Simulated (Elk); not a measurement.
This Elk 11.2.3 (patched build) run on MnCl2 needs a look.

elk.in

```
tasks
  0

xctype
  20

rgkmax
  8.0

gmaxvr
  14.0

lmaxapw
  10

lmaxo
  10

nrmtscf
  1.5

nempty
  8

epspot
  0.1

epsengy
  0.5

maxscl
  60

stype
  3

swidth
  0.001837466

tforce
  .true.

sppath
  './'

avec
  3.48276589019 2.01077581966 11.00450040179
  -3.48276589019 2.01077581966 11.00450040179
  0.00000000000 -4.02155165822 11.00450040179

atoms
  2
  'Mn.in'
  1
  0.0000000000 0.0000000000 0.0000000000   0.000 0.000 0.000
  'Cl.in'
  2
  0.2500000000 0.2500000000 0.2500000000   0.000 0.000 0.000
  0.7500000000 0.7500000000 0.7500000000   0.000 0.000 0.000

ngridk
  4 4 4
```

The input Mn.in:

```
 'Mn'                                       : spsymb
 'manganese'                                : spname
  -25.0000                                  : spzn
   100145.9370                              : spmass
  0.400000E-06    2.4000    42.5036    500    : rminsp, rmt, rmaxsp, nrmt
  10                                        : nstsp
   1   0   1   2.00000  T                   : nsp, lsp, ksp, occsp, spcore
   2   0   1   2.00000  T
   2   1   1   2.00000  T
   2   1   2   4.00000  T
   3   0   1   2.00000  F
   3   1   1   2.00000  F
   3   1   2   4.00000  F
   3   2   2   3.00000  F
   3   2   3   2.00000  F
   4   0   1   2.00000  F
   1                                        : apword
    0.1500   0  F                           : apwe0, apwdm, apwve
   0                                        : nlx
   6                                        : nlorb
   0   2                                    : lorbl, lorbord
    0.1500   0  F                           : lorbe0, lorbdm, lorbve
    0.1500   1  F
   1   2                                    : lorbl, lorbord
    0.1500   0  F                           : lorbe0, lorbdm, lorbve
    0.1500   1  F
   2   2                                    : lorbl, lorbord
    0.1500   0  F                           : lorbe0, lorbdm, lorbve
    0.1500   1  F
   0   2                                    : lorbl, lorbord
    0.1500   0  F                           : lorbe0, lorbdm, lorbve
   -3.1372   0  T
   1   2                                    : lorbl, lorbord
    0.1500   0  F                           : lorbe0, lorbdm, lorbve
   -1.9857   0  T
   2   2                                    : lorbl, lorbord
    0.1500   0  F                           : lorbe0, lorbdm, lorbve
   -0.2553   0  T
```

Contents of Cl.in:

```
 'Cl'                                       : spsymb
 'chlorine'                                 : spname
  -17.0000                                  : spzn
   64626.86550                              : spmass
  0.485071E-06    2.2000    34.3879    400    : rminsp, rmt, rmaxsp, nrmt
   7                                        : nstsp
   1   0   1   2.00000  T                   : nsp, lsp, ksp, occsp, spcore
   2   0   1   2.00000  T
   2   1   1   2.00000  T
   2   1   2   4.00000  T
   3   0   1   2.00000  F
   3   1   1   2.00000  F
   3   1   2   3.00000  F
   1                                        : apword
    0.1500   0  F                           : apwe0, apwdm, apwve
   0                                        : nlx
  4    : nlorb
   0   2                                    : lorbl, lorbord
    0.1500   0  F                           : lorbe0, lorbdm, lorbve
    0.1500   1  F
   1   2                                    : lorbl, lorbord
    0.1500   0  F                           : lorbe0, lorbdm, lorbve
    0.1500   1  F
   0   2                                    : lorbl, lorbord
    0.1500   0  F                           : lorbe0, lorbdm, lorbve
   -0.7601   0  T
   2   2
    0.3000   0  F
    0.3000   1  F
```

Potentials or basis: APW+lo.

Launch:

```console
$ OMP_NUM_THREADS=4 elk
```

INFO.OUT:

```text
┌─────────────────────────┐
│ Elk code version 11.2.3 │
└─────────────────────────┘

All units are atomic (Hartree, Bohr, etc.)

┌─────────────────────────────────────────────────┐
│ Ground-state run starting from atomic densities │
└─────────────────────────────────────────────────┘

Lattice vectors :
   3.482765890       2.010775820       11.00450040
  -3.482765890       2.010775820       11.00450040
   0.000000000      -4.021551658       11.00450040

Reciprocal lattice vectors :
  0.9020395722      0.5207927894      0.1903216892
 -0.9020395722      0.5207927894      0.1903216892
  0.1175068549E-16  -1.041585579      0.1903216883

Unit cell volume      :    462.3911559
Brillouin zone volume :   0.5364510335

Muffin-tin inner radius fraction :   0.1000000000E-01

Nuclei treated as point charges

Species : 1 (Mn)
 parameters loaded from : Mn.in
[... 252 lines left out ...]
 exchange                    :     -106.08931442090
[... 12 lines left out ...]
Charges :
 core                        :    30.00000000
 valence                     :    29.00000000
 interstitial                :    4.263822604
 muffin-tins (core leakage)
  species : 1 (Mn)
   atom 1                    :    23.51890751     ( -0.7701717433E-06)
  species : 2 (Cl)
   atom 1                    :    15.60863494     (  0.1360826547E-04)
   atom 2                    :    15.60863494     (  0.1360826547E-04)
 total in muffin-tins        :    54.73617740
 total calculated charge     :    58.99997539
 total charge                :    59.00000000
 error                       :   0.2460862333E-04

┌──────────────────────────────┐
│ Self-consistent loop stopped │
└──────────────────────────────┘

Wrote STATE.OUT

Warning : forces can be off the total's slope at a low rgkmax or by a GGA

Forces :
 species :    1 (Mn)
  atom :    1
   Hellmann-Feynman          :     0.00000000    0.00000000    0.00000000
   IBS                       :     0.00000000   -0.00000000    0.00000000
   total force               :     0.00000000   -0.00000000    0.00000000
   total magnitude           :     0.00000000
 species :    2 (Cl)
  atom :    1
   Hellmann-Feynman          :     0.00000000    0.00000000   -0.37237048
   IBS                       :    -0.00000000   -0.00000000    0.40037772
   total force               :    -0.00000000   -0.00000000    0.02800723
   total magnitude           :     0.02800723
  atom :    2
   Hellmann-Feynman          :    -0.00000000   -0.00000000    0.37237048
   IBS                       :     0.00000000    0.00000000   -0.40037772
   total force               :     0.00000000    0.00000000   -0.02800723
   total magnitude           :     0.02800723
```

On the terminal:

```text
┌─────────────────────────────────┐
│ Elk code version 11.2.3 started │
└─────────────────────────────────┘

Info(readinput): the functional depends on the density's gradient
 twice the muffin-tin radial points are taken where nrmtscf is not given

┌──────────────────┐
│ Current task : 0 │
└──────────────────┘

┌──────────────────┐
│ Elk code stopped │
└──────────────────┘
```

Problem. What happened, and what is wrong with the input?

Solution. Self-consistency was reached. The input holds a flaw that was put in on purpose: convergence targets far too loose (epspot = 0.1; epsengy = 0.5). The program doesn't stop on it, so the numbers can't be trusted though the run ends normally.

Time and hardware: the PBE single point behind this (3 atoms in its input) took 27 s of wall time on 4 threads of AMD EPYC (Zen 3). The host was shared with other jobs.
